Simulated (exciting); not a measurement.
HfRu:

```xyz
2
Lattice="3.2330 0.0000 0.0000 0.0000 3.2330 0.0000 0.0000 0.0000 3.2330" Properties=species:S:1:pos:R:3 pbc="T T T"
Hf    0.0000    0.0000    0.0000
Ru    1.6165    1.6165    1.6165
```

| Quantity | Value |
| --- | --- |
| Program | exciting sodium |
| Task | single point |
| Functional | PBEsol |
| Potentials or basis | all-electron LAPW+lo, shipped species files, valence relativity iora* |
| rgkmax | 9 |
| k mesh | 8 × 8 × 8 |
| Occupations | fermi-dirac, width 0.05 eV |
| Spin | no spin polarisation |
| gmaxvr (cutoff of density and potential) | 14 1/bohr |
| lmaxapw (and lmaxmat) | 10 |
| lmaxvr | 8 |
| nempty | 18 |
| Valence relativity | iora* |
| epsengy | 1e-05 Ha |
| epspot | 1e-05 Ha |
| maxscl | 60 |
| Muffin-tin radii | Hf 2.3, Ru 2.3 bohr |

On this cell: largest force zero by symmetry; band gap on the k mesh none (metal or under the smearing width).

The same run follows on a disturbed copy (atoms moved at random, drawn with an rms of 0.05 Å):

```xyz
2
Lattice="3.2330 0.0000 0.0000 0.0000 3.2330 0.0000 0.0000 0.0000 3.2330" Properties=species:S:1:pos:R:3 pbc="T T T"
Hf   -0.0171   -0.0347    0.0443
Ru    1.5897    1.6250    1.6150
```

Task: What does the disturbed cell give?

Result: The energy (extrapolated to zero smearing) moves by +6.4 meV/atom; largest force 0.410 eV/Å; band gap on the k mesh none (metal or under the smearing width).

Forces in eV/Å, atoms in the order of the input:
```
Hf  -0.063  0.278 -0.295
Ru   0.063 -0.278  0.295
```

Caveats: the free energy is that total less TS from the occupations.

Of two timed runs behind this (PBEsol single point; inputs of 2 atoms), the shorter needed 67 s of wall time and the longer 11 min, on one thread of Arm Neoverse V2. Launch command: `OMP_NUM_THREADS=1 exciting_smp`. The hosts were shared with other jobs.
